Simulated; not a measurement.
Write the native input for the program that does the following.

```
Task                : single point
Functional          : PBE
Potentials or basis : built-in PAW
Cutoff              : 420 eV (not typed: the program's choice for these potentials)
k mesh              : 4 × 4 × 5
Occupations         : fermi-dirac, width 0.05 eV
Spin                : no spin polarisation
```

WO3:

```
CELL_PARAMETERS angstrom
5.25007 0.00000 0.00000
0.00000 5.30310 0.00000
0.00000 0.00000 3.93480
ATOMIC_POSITIONS crystal
W 0.00000 0.50000 0.06640
W 0.50000 0.00000 0.93360
O 0.00000 0.50000 0.50600
O 0.50000 0.00000 0.49400
O 0.25000 0.25000 0.00000
O 0.75000 0.25000 0.00000
O 0.75000 0.75000 0.00000
O 0.25000 0.75000 0.00000
```

The cell isn't the ideal one: strained by -1 %.

The input as run:

input.yaml

```yaml
crystal:
  lattice:
    - [5.250069, 0.0, 0.0]
    - [0.0, 5.3031, 0.0]
    - [0.0, 0.0, 3.9348]
  atoms:
    - { symbol: W, position: [0.0, 0.5, 0.0664] }
    - { symbol: W, position: [0.5, 0.0, 0.9336] }
    - { symbol: O, position: [0.0, 0.5, 0.506] }
    - { symbol: O, position: [0.5, 0.0, 0.494] }
    - { symbol: O, position: [0.25, 0.25, 0.0] }
    - { symbol: O, position: [0.75, 0.25, 0.0] }
    - { symbol: O, position: [0.75, 0.75, 0.0] }
    - { symbol: O, position: [0.25, 0.75, 0.0] }
hamiltonian:
  xc: pbe
  pseudopotentials: { kind: paw }
kpoints:
  mp_grid: { grid: [4, 4, 5] }
scf:
  occupations: { method: fermi_dirac, width: 0.05 }
output:
  forces: true
  stress: true
  eigenvalues: true
```

Potentials or basis: built-in PAW.

Run with:

```console
$ dft run input.yaml --threads 4 --pin off --max-ram 11264MiB --backend cpu --events-out ev --progress --plain --runs-dir out
```

It gave:

```yaml
Pressure: 10.3 GPa
Largest_force: 1.090 eV/Å
Band_gap_on_the_k_mesh: 0.67 eV, indirect (least direct gap 0.67 eV)
```

Caveat: odd divisions of the mesh miss points on the zone boundary, where band edges often lie, so the gap on the mesh can be too wide; the pressure holds a Pulay correction of +0.7 GPa for the finite cutoff; spin-orbit coupling is left out, which moves the levels of the heavy elements; the cell was measured hot, at 1200 K; forces of over 1 eV/Å show positions far from the minimum, so gaps and moduli don't describe the material at rest.

It took 2.6 s on 4 threads of Arm Neoverse V1, on a shared host, peak memory 0.44 GiB.
